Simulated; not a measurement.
Wanted: the native input for a run.

```yaml
Task: band structure
Functional: PBEsol
Potentials_or_basis: built-in PAW
Cutoff: "420 eV (not typed: the program's choice for these potentials)"
k_mesh: 8 × 8 × 4
Occupations: fermi-dirac, width 0.05 eV
Spin: spin-orbit coupling, no magnetisation
Path: "[[\"G\", \"M\", \"K\", \"G\", \"A\", \"L\", \"H\", \"A\"], [\"L\", \"M\"], [\"K\", \"H\"]]"
Points_for_each_segment_of_the_path: 14
```

SnSeS:

```xyz
3
Lattice="3.7602 0.0000 0.0000 -1.8801 3.2564 0.0000 0.0000 0.0000 6.3640" Properties=species:S:1:pos:R:3 pbc="T T T"
Sn    0.0000    2.1710    0.0487
Se    0.0000    0.0000    4.8221
S     1.8801    1.0855    1.4933
```

The cell comes from a database or a generator and needn't be the stable form of this composition.

The input as run:

input.yaml

```yaml
crystal:
  lattice:
    - [3.76020271, 0.0, 0.0]
    - [-1.880101355, 3.2564310702, 0.0]
    - [0.0, 0.0, 6.36402501]
  atoms:
    - { symbol: Sn, position: [0.3333333333, 0.6666666667, 0.00764606] }
    - { symbol: Se, position: [0.0, 0.0, 0.7577104] }
    - { symbol: S, position: [0.6666666667, 0.3333333333, 0.23464454] }
hamiltonian:
  xc: pbesol
  pseudopotentials: { kind: paw_fr }
magnetization:
  noncollinear: true
  spin_orbit: true
kpoints:
  mp_grid: { grid: [8, 8, 4] }
  band_path:
    path:
      - [[0.0, 0.0, 0.0], [0.5, 0.0, 0.0], [0.3333333333, 0.3333333333, 0.0], [0.0, 0.0, 0.0], [0.0, 0.0, 0.5], [0.5, 0.0, 0.5], [0.3333333333, 0.3333333333, 0.5], [0.0, 0.0, 0.5]]
      - [[0.5, 0.0, 0.5], [0.5, 0.0, 0.0]]
      - [[0.3333333333, 0.3333333333, 0.0], [0.3333333333, 0.3333333333, 0.5]]
    npoints: 14
scf:
  occupations: { method: fermi_dirac, width: 0.05 }
  n_extra_bands: 7
output:
  forces: true
  stress: true
  eigenvalues: true
  fatbands: false
```

Potentials or basis: built-in PAW.

Launch:

```console
$ dft run input.yaml --threads 2 --pin off --max-ram 5632MiB --backend cpu --events-out ev --progress --plain --runs-dir out
```

It gave:

```json
{
  "Pressure": "-0.7 GPa",
  "Largest force": "0.048 eV/Å",
  "Band gap on the k mesh": "0.80 eV, indirect (least direct gap 1.19 eV)",
  "Band gap along the path": "0.78 eV, indirect (least direct gap 1.19 eV)"
}
```

Caveat: this functional lacks dispersion, which binds the layers, so the pressure and a relaxed spacing across them are unreliable; the PAW data sets come from PBE, with cores solved anew for the run's functional, which leaves a small shift of forces and pressure.

Run time: 47 s on 2 threads of AMD EPYC 7R43 64-Core Processor (Zen 3), on a shared host, peak memory 0.79 GiB.
